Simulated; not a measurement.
# Calculated ¹¹⁹Sn Mössbauer parameters for K₂Si₃SnO₉

Cell: a Materials Project structure (computed, not necessarily an observed phase), taken as it stands.

Space group P6_3/m (No. 176); a = 6.9685, c = 10.1707 Å, γ = 120.00°.

```csv
site,Wyckoff,site symmetry,x,y,z
K,4f,3..,0.6667,0.3333,0.5568
Si,6h,m..,0.7459,0.1287,0.2500
Sn,2b,-3..,0.0000,0.0000,0.5000
O13,12i,1,0.2367,0.9812,0.8864
O25,6h,m..,0.0861,0.5987,0.7500
```

One atom of each set is listed.

Method: Kohn–Sham DFT, PBE, plane waves and PAW, scalar-relativistic, 420 eV cutoff, Γ-centred 4×4×3 k-points, Fermi–Dirac smearing 0.02 eV.

Isomer shifts (against SnO₂) follow from the electron density at the nucleus, δ = α(ρ − ρ₀), with α = 0.099 mm s⁻¹ a₀³ and ρ₀ = 183191.44 a₀⁻³ from a line fitted to 8 measured compounds at this level of theory (rms miss 0.12 mm/s). ΔE_Q = ½eQV_zz(1 + η²/3)^½ with Q = -0.132 b for the 23.9 keV state.

(1) Give the isomer shift and quadrupole splitting of each Sn site.

Results:

(1) 

| site | atoms | first shell | ρ − ρ₀ (a₀⁻³) | δ (mm/s) | ΔE_Q (mm/s) | η |
| --- | --- | --- | --- | --- | --- | --- |
| Sn | 2 | 6 O at 2.07 Å | -2.3 | -0.23 | 0.17 | 0.00 |

The shift of Sn is typical of Sn(IV) in an ionic setting.

Without spin–orbit coupling (the program notes it for Sn) the gradients can shift by some per cent, and by up to a factor of two, as the program warns.

Cost: a run of the calculation behind this (30 atoms in its input) needed 47 s (wall time) on one thread of AMD EPYC 7R13 (Zen 3). Command: `dft run input.yaml --threads 1 --pin off --max-ram 2560MiB --backend cpu --events-out ev --progress --plain --runs-dir out`. The host was shared, and the program was a development build.
